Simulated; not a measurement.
# Two inputs for ReH₈Br₆N₂

Cell: a Materials Project structure (computed, not necessarily an observed phase).

Space group Fm-3m (No. 225); a = 10.4540 Å.

| site | Wyckoff | site symmetry | x | y | z |
| --- | --- | --- | --- | --- | --- |
| Re | 4a | m-3m | 0.0000 | 0.0000 | 0.0000 |
| H | 32f | .3m | 0.3071 | 0.1929 | 0.1929 |
| Br | 24e | 4m.m | 0.5000 | 0.5000 | 0.7590 |
| N | 8c | -43m | 0.2500 | 0.2500 | 0.2500 |

One atom of each set is listed; the run and its k-mesh use a cell of 17 atoms with edges of 7.39, 7.39, 7.39 Å.

Reference run. The numbers come from a DFT calculation (PBE, plane waves and PAW, scalar-relativistic, collinear spin, 420 eV cutoff, Γ-centred 5×5×5 k-points, Fermi–Dirac smearing 0.02 eV). Start moments as typed (μB): 2 on each Re, none on the rest.

(1) The input is changed as follows: `hamiltonian.xc`: pbe → pbesol; `basis.xc_grid`: not typed → 2. What happens to V_zz (10²¹ V/m²) and η?

Answers

(1) 

| site | V_zz reference | η reference | V_zz changed | η changed |
| --- | --- | --- | --- | --- |
| H | 3.00 | 0.00 | 3.05 | 0.00 |
| Br | 31.0 | 0.00 | 30.7 | 0.00 |

The largest change of V_zz is on Br, from 31.0 to 30.7. In per cent, |V_zz| changes by +2 on H, -1 on Br (all sites that start above 0.5). Sites without a gradient aren't listed. SCF iterations: 10 and 11.

On the reference run: Without spin–orbit coupling the gradients at and beside Re can be off by some per cent, at some sites by more. The lattice is static: at room temperature ammonium may turn and average the couplings of its hydrogen. All moments are parallel here, as the start or the cell imposes; many such compounds order antiparallel, where fields and spin densities carried over to other atoms largely cancel. The magnetic order is the one that the run reached from its start moments, not necessarily the measured one.

Timing: of two timed runs behind this (inputs of 17 atoms), the shorter took 41 s of wall time and the longer 42 s, on one thread of Arm Neoverse V1. Launch command: `dft run input.yaml --threads 1 --pin off --max-ram 2560MiB --backend cpu --events-out ev --progress --plain --runs-dir out`. The hosts were shared, and the program was a development build.
